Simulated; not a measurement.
Which way does AgBr + HgI ⇌ AgI + HgBr run?

Plane-wave DFT with scalar-relativistic PAW potentials, cutoff 420 eV, Γ-centred meshes chosen by cell and gap, Gaussian smearing with energies taken to zero width. Every cell was relaxed (cell and atoms) in a run of its own, within the symmetry of its start. Functional: PBEsol.

Total energies hold large constants for each element; a whole number of eV per atom of each element is taken off below, which cancels in a balanced reaction.

```tsv
compound	lowest structure computed	structures tried	V (Å³/atom)	gap on mesh (eV)	E (eV per formula unit, common shift removed)
AgBr	Fm-3m	2	22.83	0.50	-1.2513
HgI	I4/mmm	3	34.16	1.32	-0.7778
AgI	F-43m	2	33.54	1.20	-0.9199
HgBr	I4/mmm	1	29.68	1.95	-1.2863
```

Q: Work out the reaction energy at 0 K.

A: ΔE = E(AgI) + E(HgBr) − E(AgBr) − E(HgI) = -0.177 eV, or -17 kJ per mole of reaction (-44 meV/atom). The right side is lower: Ag takes I and Hg takes Br. All four are computed as solids; where they are solids at ordinary conditions entropy changes little. A lower structure that wasn't tried would shift the value, and mixed crystals may lie lower than either side.

Spin-orbit coupling is left out, which matters for the bands of heavy elements.

Run times: 4 timed runs behind this (PBEsol cell relaxation; inputs of 2 to 4 atoms) took 3.3 to 61 s of wall time each, on 1 to 4 threads of various Arm Neoverse and Intel Xeon processors. The hosts were shared, so the times are rough. The program was a development build.
